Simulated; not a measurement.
# Clamped-ion strain scan in AlGaP2

Theory: DFT PBEsol, scalar-relativistic, plane waves, PAW. Cutoff 420 eV, Γ-centred 8×8×6 k-points, Gaussian smearing of 0.05 eV. No spin polarisation. Energies are free energies at this smearing, counted from the undisturbed cell; pressure is positive in compression.

Zero of the scan (as given, not relaxed at this level; it stands at -0.3 GPa, and it needn't be the usual structure):

```
Al Ga P
1.0
     3.86549    0.00000    0.00000
     0.00000    3.86549    0.00000
     0.00000    0.00000    5.45561
Al Ga P
1 1 2
Direct
  0.50000 0.50000 0.50000
  0.00000 0.00000 0.00000
  0.00000 0.50000 0.25039
  0.50000 0.00000 0.74961
```

The cell is strained by ε times the Voigt pattern (1, 1, 0, 0, 0, 0) (xx, yy, zz, yz, xz, xy; engineering shear) with fractional coordinates fixed.

| ε | ΔE (meV/atom) | stress summed along the pattern (GPa, tension positive) | pressure (GPa) | gap on the mesh (eV) |
| --- | --- | --- | --- | --- |
| -0.1500 | 757.8 | -110.11 | 51.3 | 0.00 |
| -0.1125 | 388.7 | -69.99 | 32.1 | 0.35 |
| -0.0750 | 156.2 | ? | 17.7 | ? |
| -0.0375 | 34.1 | -16.26 | 7.2 | 1.17 |
| 0.0000 | 0.0 | 0.69 | -0.3 | 1.49 |
| 0.0375 | 35.0 | 12.94 | -5.7 | 1.34 |
| 0.0750 | 123.2 | 21.51 | -9.3 | 0.87 |
| 0.1125 | ? | 27.22 | ? | 0.35 |
| 0.1312 | 326.9 | 29.19 | ? | ? |
| 0.1500 | 408.5 | 30.61 | -13.0 | 0.16 |

Where the gap reads zero the k-mesh, chosen for the insulator, is on the coarse side.

Q: Give the withheld values.

A: stress summed along the pattern (GPa, tension positive) at ε = -0.0750: -39.25; gap on the mesh (eV) at ε = -0.0750: 0.80; ΔE (meV/atom) at ε = 0.1125: 251.5; pressure (GPa) at ε = 0.1125: -11.6; pressure (GPa) at ε = 0.1312: -12.4; gap on the mesh (eV) at ε = 0.1312: 0.09.

Time and hardware: 10 of the runs behind this (PBEsol single point; inputs of 4 atoms) needed 5.8 to 9.7 s of wall time each (median 8.2 s), on 1 to 2 threads of Intel Xeon Platinum 8259CL (Skylake/Cascade Lake), where recorded. Some hosts were shared, so the times are rough. The program was a development build.
